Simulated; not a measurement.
# ScS (Fm-3m): further runs, part 2 of 2

Earlier steps stand in the parts before.

**3. Relaxation of cell and atoms, BLYP+D4**

Contents of input.yaml:

```yaml
crystal:
  lattice:
    - [0.0, 2.583, 2.583]
    - [2.583, 0.0, 2.583]
    - [2.583, 2.583, 0.0]
  atoms:
    - { symbol: Sc, position: [0.5, 0.5, 0.5] }
    - { symbol: S, position: [0.0, 0.0, 0.0] }
hamiltonian:
  xc: blyp
  pseudopotentials: { kind: paw }
  dispersion: d4
kpoints:
  mp_grid: { grid: [9, 9, 9] }
scf:
  occupations: { method: fermi_dirac, width: 0.05 }
output:
  forces: true
  stress: true
relax:
  f_tol: 0.01
  max_steps: 40
  cell: { stress_tol: 0.05 }
```

Potentials or basis: built-in PAW.

The run is started by

```bash
dft run input.yaml --threads 2 --pin off --max-ram 5632MiB --backend cpu --events-out ev --progress --plain --runs-dir out
```

Standard output:

```text
Warning: RAYON_NUM_THREADS=2 ignored (pool sized by the plan → 2); use --threads N
Engine: dft, aarch64-unknown-linux-gnu
Pseudopotentials: kind: paw
Pseudopotential: Sc, paw, valence charge 11, recommended cutoff 420 eV (normal), Sc.paw
Pseudopotential: S, paw, valence charge 6, recommended cutoff 420 eV (normal), S.paw
Functional definition: BLYP
  parameter beta = 0.0042
  parameter a = 0.04918
  parameter b = 0.132
  parameter c = 0.2533
  parameter d = 0.349
  exchange = b88_x(beta = beta)
  correlation = lyp_c(a = a, b = b, c = c, d = d)
Crystal: 2 atoms, lattice volume = 34.467 Å³
Basis set: ecut = 420 eV, 645 PW (Γ), exchange–correlation on 50×50×50 points (8 copies of the dense FFT grid, shifted against one another)
Bands: 13, of which v1, the nominal top of the filled ones, is band 9 counted from 1 (8 counted from 0)
Symmetry: 48 space group operations
Space group: Fm-3m (ITA 225), of the structure as read, at distance tolerance 3.3e-5 Å
k-points: 35 of 729
Non-local potential: Sc, projectors of the file, l = 0: 3, l = 1: 2, l = 2: 3, l = 3: 1
Non-local potential: S, projectors of the file, l = 0: 2, l = 1: 2, l = 2: 2
PAW form: soft (Blöchl's): semilocal exchange-correlation on the pseudo side does not see the compensation charge
PAW frozen core: Sc, regenerated for the run's functional, and the local potential with it (the file was generated under x = pbe(κ = 0.804, μ = 0.2195149727645171), c = pbe(β = 0.06672455060314922))
PAW frozen core: S, regenerated for the run's functional, and the local potential with it (the file was generated under x = pbe(κ = 0.804, μ = 0.2195149727645171), c = pbe(β = 0.06672455060314922))
PAW one-centre angular grid: Sc, 590 points (default); XC on 64 Gauss nodes
PAW one-centre angular grid: S, 110 points (default); XC on 64 Gauss nodes
Initial density: superposition of atomic densities (neutral atoms: chi_scale 0, normalization atom), corrected by the library's trained network
[... 64 lines left out ...]
SCF converged after 8 iterations
Free energy (F): -3053.659672 eV
Harris-Foulkes:  -3053.659672 eV  (|F-HF|=0.00e0)
Internal energy: -3053.650972 eV  (E = F + TS)
E sigma→0 (E₀):  -3053.655322 eV
Entropy (-TS):   -0.008700 eV (-4.350 meV/atom)
Fermi energy:    12.817515 eV
--- Per-component energies (eV) ---
  E_band       = -118.691624
  E_kinetic    = 375.712226
  E_local      = -867.596918  (includes V_loc(G=0)·N_el)
  E_nonlocal   = 112.373219
  E_hartree    = 299.710748
  E_xc         = -202.138730
  E_vxc        = -216.712453  (∫ρ·V_xc dr)
  E_paw        = -1569.859911  (= ΣΔE_a)
  E_vpaw       = -121.889204  (= ΣTr[D̂ρ^β])
  E_aug_tail   = 0.000010  (compensation charges beyond the density's cutoff)
  E_ewald      = -1200.373654
  E_disp       = -1.513277  (pairwise vdW)
  E_core_change = 0.035315  (= ΣΔE_core)
  E_smearing   = -0.008700  (= −TS)
  E_closure    = -0.000000  (closes the sum)
  Σ components = -3053.659672   (vs F -3053.659672, Δ=0.00e0)
--- Forces (eV/Å), atoms counted from 1 ---
  atom   1  Sc     0.00000000     0.00000000    -0.00000000
  atom   2  S     -0.00000000     0.00000000     0.00000000
  max |Σ_I F_I| component: 2.00e-29 eV/Å
--- Stress (GPa, compression-positive) ---
       -0.000559      -0.000000      -0.000000
       -0.000000      -0.000559      -0.000000
       -0.000000      -0.000000      -0.000559
  P = ⅓ Tr σ = -0.0006 GPa (-0.006 kbar)
--- Relaxed structure (3 steps of the walk, 3 accepted, 1 SCFs on fresh bases) ---
  F+E_penalty+E_count = -3053.65967249 eV   max|allowed force component| = 1.001e-29 eV/Å   (the final SCF, on the basis selected at the relaxed cell)
  cell:  # Å, volume = 34.7533 Å³
    - [7.770442350165774e-34, 2.590133959247739, 2.590133959247739]
    - [2.590133959247739, -2.8024546180925747e-34, 2.590133959247739]
    - [2.590133959247739, 2.590133959247739, 6.496599341941876e-34]
  atoms:
    - { symbol: Sc, position: [0.5, 0.5, 0.5] }
    - { symbol: S, position: [1.7475409628532444e-36, -1.5533697447622853e-36, -3.30091070766851e-36] }
```

Wall time 3 s (2 threads of Arm Neoverse V1, shared host); peak memory 0.31 GiB.

Results:

```
Free energy                            : -3053.6597 eV
Relaxed volume                         : 17.38 Å³/atom
Relaxed cell                           : a = 3.663 Å, b = 3.663 Å, c = 3.663 Å, α = 60.00°, β = 60.00°, γ = 60.00°
Space group after relaxing (to 0.05 Å) : Fm-3m (No. 225)
Energy gained by relaxing              : 0.4 meV/atom
Ionic steps                            : 4
Pressure after relaxing                : 0.0 GPa
```

The path:
```
step  energy change (eV)  largest force (eV/Å)  volume (Å³)
   1              0.0000                0.0000        34.47
   2             -0.0007                0.0000        34.77
   3             -0.0007                0.0000        34.75
   4             -0.0008                0.0000        34.75
```

Final structure:
```xyz
2
Lattice="0.0000 2.5901 2.5901 2.5901 0.0000 2.5901 2.5901 2.5901 0.0000" Properties=species:S:1:pos:R:3 pbc="T T T"
Sc    2.5901    2.5901    2.5901
S     0.0000    0.0000    0.0000
```

Caveat: the plane-wave basis is chosen anew once the cell has moved, so the energies of steps on either side of that aren't comparable; the PAW data sets come from PBE, with cores solved anew for the run's functional, which leaves a small shift of forces and pressure. Zero-point motion and thermal expansion aren't in these numbers.

**4. Single point, PBE**

Contents of input.yaml:

```yaml
crystal:
  lattice:
    - [0.0, 2.583, 2.583]
    - [2.583, 0.0, 2.583]
    - [2.583, 2.583, 0.0]
  atoms:
    - { symbol: Sc, position: [0.5, 0.5, 0.5] }
    - { symbol: S, position: [0.0, 0.0, 0.0] }
hamiltonian:
  xc: pbe
  pseudopotentials: { kind: paw }
kpoints:
  mp_grid: { grid: [9, 9, 9] }
scf:
  occupations: { method: gaussian, width: 0.029 }
output:
  forces: true
  stress: true
  eigenvalues: true
  write_density: true
  write_potential: true
  elf: true
  volumetric_format: npy
```

The run is started by

```bash
dft run input.yaml --threads 2 --pin off --max-ram 5632MiB --backend cpu --events-out ev --progress --plain --runs-dir out
```

Run time: 0.83 s. Hardware: 2 threads of Arm Neoverse V1, shared host; peak memory 0.29 GiB.

The run converged. Its results:

| Property | Result |
| --- | --- |
| Free energy | -3041.6419 eV |
| Pressure | 3.1 GPa |
| Band gap on the k mesh | none (metal or under the smearing width) |

Levels at points of the mesh, in eV from the Fermi level:
| k point | band 5 | band 6 | band 7 | band 8 | band 9 | band 10 | band 11 | band 12 | band 13 |
| --- | --- | --- | --- | --- | --- | --- | --- | --- | --- |
| (0.00, 0.00, 0.00) | -15.63 | -3.02 | -3.02 | -3.02 | -0.33 | -0.33 | -0.33 | 0.17 | 0.17 |

**5. Single point, PBE**

Changes to input.yaml since step 4:

```diff
@@ -14,3 +14,3 @@
 scf:
-  occupations: { method: gaussian, width: 0.029 }
+  occupations: { method: gaussian, width: 0.03 }
 output:
@@ -19,5 +19 @@
   eigenvalues: true
-  write_density: true
-  write_potential: true
-  elf: true
-  volumetric_format: npy
```

The run is started by

```bash
dft run input.yaml --threads 2 --pin off --max-ram 5632MiB --backend cpu --events-out ev --progress --plain --runs-dir out
```

It took 0.67 s on 2 threads of Arm Neoverse V1, shared host; peak memory 0.29 GiB.

The run converged. Its results:

```
Free energy            : -3041.6419 eV
Pressure               : 3.1 GPa
Band gap on the k mesh : none (metal or under the smearing width)
```

Levels at points of the mesh, in eV from the Fermi level:
| k point | band 6 | band 7 | band 8 | band 9 | band 10 | band 11 | band 12 | band 13 |
| --- | --- | --- | --- | --- | --- | --- | --- | --- |
| (0.00, 0.00, 0.00) | -3.02 | -3.02 | -3.02 | -0.33 | -0.33 | -0.33 | 0.17 | 0.17 |

**6. Summary**

| task | level | cell | smearing | gap on the mesh (eV) | pressure (GPa) | relaxed volume (Å³/atom) |
| --- | --- | --- | --- | --- | --- | --- |
| relaxation of cell and atoms | BLYP+D3(BJ) | relaxed | fermi-dirac 0.05 eV | none | 0.0 | 17.00 |
| relaxation of cell and atoms | BLYP+D4 | relaxed | fermi-dirac 0.05 eV | - | 0.0 | 17.38 |
| single point | PBE | as given | gaussian 0.029 eV | none | 3.1 | - |
| single point | PBE | as given | gaussian 0.03 eV | none | 3.1 | - |

Alike in all rows: potentials or basis built-in PAW; no spin polarisation; k mesh 9 × 9 × 9; cutoff (eV) 420.

Caveats: the plane-wave basis is chosen anew once the cell has moved, so the energies of steps on either side of that aren't comparable (some runs); the PAW data sets come from PBE, with cores solved anew for the run's functional, which leaves a small shift of forces and pressure (some runs); pairwise dispersion overbinds metals, which lowers pressure and volume (some runs).

Absolute energies hang on the potentials; compare differences alone.
